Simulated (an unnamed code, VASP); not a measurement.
HfB2 in VASP and in the unnamed code

```xyz
3
Lattice="3.1217 0.0000 0.0000 -1.5609 2.7035 0.0000 0.0000 0.0000 3.4562" Properties=species:S:1:pos:R:3 pbc="T T T"
Hf    0.0000    0.0000    0.0000
B     0.0000    1.8023    1.7281
B     1.5609    0.9012    1.7281
```

The cell comes from a database or a generator and needn't be the stable form of this composition.

Alike in both runs: functional PBE; dispersion D3(BJ); k mesh 15 × 15 × 12; occupations gaussian, width 0.1 eV; no spin polarisation.

The unnamed code relaxed the structure, and its values are those at the end. VASP's run is a single point on that final structure, the one shown.

|  | VASP | unnamed code |
| --- | --- | --- |
| version | VASP 6.6.1 | unnamed code |
| potentials or method | VASP PAW PBE potentials, release 64 (Hf_pv, B) | scalar-relativistic, plane waves, PAW |
| plane-wave cutoff (eV) | 520 | 420 |
| valence electrons in the cell | 16 | 32 |

|  | VASP | unnamed code | unnamed code less VASP |
| --- | --- | --- | --- |
| gap on the k mesh at the Fermi level (eV) | none | none | - |
| pressure (GPa) | -0.3 | 0.0 | +0.31 |

A gap of «none» marks a metal or a gap that the smearing closes. The two sets of potentials don't hold the same shells in valence.

Caveats: pairwise dispersion overbinds metals, which lowers pressure and volume. Spin-orbit coupling is left out, which matters for the levels of Hf.

Run times:

- unnamed code: 13 s of wall time on 2 threads of an Intel Xeon Platinum 8488C (Sapphire Rapids), started by `dft run input.yaml --threads 2 --pin off --max-ram 5120MiB --backend cpu --events-out ev --progress --plain --runs-dir out`.

Each run was timed once on a host shared with other jobs, which can slow it. The unnamed code's time covers its whole relaxation, of 6 steps. The unnamed code was a development build.
